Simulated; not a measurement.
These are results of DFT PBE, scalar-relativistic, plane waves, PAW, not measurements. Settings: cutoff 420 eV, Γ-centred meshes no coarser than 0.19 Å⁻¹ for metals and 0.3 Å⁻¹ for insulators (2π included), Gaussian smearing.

Temperature and zero-point effects are left out. The comparison covers the computed candidates alone. Weakly bound directions are ill-defined at this level, which has no dispersion term (BeCl2 P6_3/mmc). No run is spin-polarised.

7 distinct structures were compared, and only named types are asked about.

Q: Which is lower for BeCl2, the 2H molybdenite or the fluorite structure, and by how much?

A: The 2H molybdenite structure, by 551 meV/atom. It takes 20.9 Å³/atom against 18.0.

Cost: 9 of the runs behind this took 2.2 to 47 s of wall time each (median 20 s), on one thread of Intel Xeon Platinum 8488C (Sapphire Rapids), where recorded. Some shared hosts; development build.
